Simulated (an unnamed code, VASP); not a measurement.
Two plane-wave programs on MgSe

```xyz
2
Lattice="0.0000 2.7255 2.7255 2.7255 0.0000 2.7255 2.7255 2.7255 0.0000" Properties=species:S:1:pos:R:3 pbc="T T T"
Mg    0.0000    0.0000    0.0000
Se    2.7255    2.7255    2.8755
```

Change from the starting cell: all Se atoms moved -0.150 Å, as atom 2 towards its neighbour atom 1 (Mg) at 2.725 Å.

Alike in both runs: task single point; functional PBEsol; k mesh 8 × 8 × 8; occupations gaussian, width 0.05 eV; no spin polarisation.

```csv
,VASP,unnamed code
version,VASP 6.6.1,unnamed code
potentials or method,"VASP PAW PBE potentials, release 64 (Mg, Se)","scalar-relativistic, plane waves, PAW"
plane-wave cutoff (eV),520,420
valence electrons in the cell,8,26
```

|  | VASP | unnamed code | unnamed code less VASP |
| --- | --- | --- | --- |
| gap on the k mesh at the Fermi level (eV) | 1.77 | 1.78 | +0.013 |
| least direct gap on the mesh (eV) | 2.50 | 2.50 | -0.001 |
| pressure (GPa) | 0.5 | 0.5 | +0.05 |
| largest component of the traceless stress (GPa) | 1.48 | 1.47 | -0.007 |
| rms of the force components (eV/Å) | 0.240 | 0.239 | -0.0017 |

Atom by atom the forces differ by 0.002 eV/Å (rms over components). The two sets of potentials don't hold the same shells in valence.

Caveats: the PAW data sets were made with another functional, which shifts forces and pressure a little (VASP). A k mesh can miss the band edges.

Time and hardware:

- unnamed code: 2.4 s of wall time on 1 thread (processor not recorded), started by `dft run input.yaml --threads 1 --pin off --max-ram 1228MiB --backend cpu --events-out ev --progress --plain --runs-dir out`.

Each run was timed once on a shared host, so it is rough. A time includes anything else that the run computed. The unnamed code was a development build.
